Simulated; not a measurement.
Runs of the program on Sn2Pt. It takes space group Fm-3m (No. 225, cubic). Conventional cell: a = 6.425 Å, b = 6.425 Å, c = 6.425 Å, α = 90.00°, β = 90.00°, γ = 90.00°. Pt (site symmetry m-3m) is surrounded by 8 Sn at 2.78 Å. Sn (site symmetry -43m) is surrounded by 4 Pt at 2.78 Å.

```csv
task,level,spin,k mesh,cutoff (eV),points for each segment of the path,atoms under strain,gap on the mesh (eV),pressure (GPa),V0 of scaled cells (Å³/atom),B0 (GPa)
equation of state,r2SCAN,off,7 × 7 × 7,500,-,-,-,-,(a),109
band structure,PBEsol,"SOC, no magnetisation",7 × 7 × 7,420,14,-,none,(b),-,-
elastic constants,PBEsol,off,6 × 6 × 6,420,-,clamped,none,1.6,-,-
phonons,PBEsol,off,6 × 6 × 6,420,-,-,none,-,-,-
equation of state,LDA,off,7 × 7 × 7,420,-,-,-,-,21.93,117
```

Alike in all rows: potentials or basis built-in PAW; cell as given; smearing fermi-dirac 0.05 eV.

**Question.** Estimate the missing entries.

**Answer.** (a) 22.73; (b) 1.3.

Caveats: the PAW data sets come from PBE, with cores solved anew for the run's functional, which leaves a small shift of forces and pressure (some runs); the PAW data sets were made with another functional, which shifts forces and pressure a little (some runs); the elastic tensor has a negative eigenvalue, so either the cell is unstable as it stands or the mesh is too thin (some runs).

A k mesh can miss the band edges, and rows without SOC leave out spin-orbit coupling on Pt, Sn.

A gap of «none» marks a metal or a gap under the smearing width.

Wall times: LDA equation of state (3 atoms), 8.7 s; PBEsol elastic-constant run (3 atoms), 8.9 s; PBEsol phonon run, 8.9 s; r2SCAN equation of state (3 atoms), 21 s; PBEsol band structure with spin-orbit coupling (3 atoms), 44 s. They ran on 2 threads of Arm Neoverse V2. This isn't a like-for-like benchmark. The hosts were shared with other jobs. The program was a development build.
